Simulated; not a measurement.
Crystal: CSO.

```
S O C
1.0
     3.38126    1.88933    2.07574
    -3.30150    1.86974    1.96431
     0.02292   -3.75758    2.01862
S O C
1 1 1
Direct
  0.54100 0.54100 0.54100
  0.99149 0.99149 0.99149
  0.79770 0.79770 0.79770
```

The cell comes from a database or a generator and needn't be the stable form of this composition.

The cell isn't the ideal one: cell strained at random at fixed volume.

| Item | Value |
| --- | --- |
| Program | unnamed code |
| Task | relaxation of cell and atoms |
| Functional | revPBE |
| Dispersion | D4 |
| Potentials or basis | built-in PAW large core |
| Cutoff | 420 eV |
| Density cutoff | 1680 eV |
| k mesh | 5 × 5 × 5 |
| Occupations | fermi-dirac, width 0.05 eV |
| Spin | no spin polarisation |

At the start: volume 25.35 Å³/atom.

Where does the relaxation end?

Over 15 steps the energy falls by 9.8 meV/atom and the volume is 21.23 Å³/atom (-16.3 %); space group R3m (No. 160, to 0.05 Å).

The path:
```tsv
step	energy change (eV)	largest force (eV/Å)	volume (Å³)
1	0.0000	0.7918	76.06
2	-0.0140	0.3891	73.33
3	-0.0312	0.1469	67.83
4	-0.0337	0.1240	66.65
5	-0.0343	0.0781	66.59
6	-0.0344	0.0154	66.56
7	-0.0345	0.0152	66.48
8	-0.0346	0.0082	66.46
9	-0.0275	0.0051	66.46
10	-0.0331	0.0916	63.70
11	-0.0328	0.0018	63.98
12	-0.0325	0.0039	64.16
13	-0.0294	0.0031	64.16
14	-0.0303	0.0024	63.69
15	-0.0295	0.0025	63.69
```

Final structure:
```
S O C
1.0
     3.05491    1.76231    1.98386
    -3.04824    1.75851    1.97070
     0.00015   -3.51900    1.97555
S O C
1 1 1
Direct
  0.53475 0.53476 0.53489
  0.99646 0.99645 0.99633
  0.79899 0.79899 0.79898
```

Caveat: the potentials were made for another functional, which shifts forces and pressure.

Timing: the revPBE+D4 cell relaxation behind this (3 atoms in its input) took 46 s (wall time) on 2 threads of Arm Neoverse V1. The host was shared with other jobs. The program was a development build.
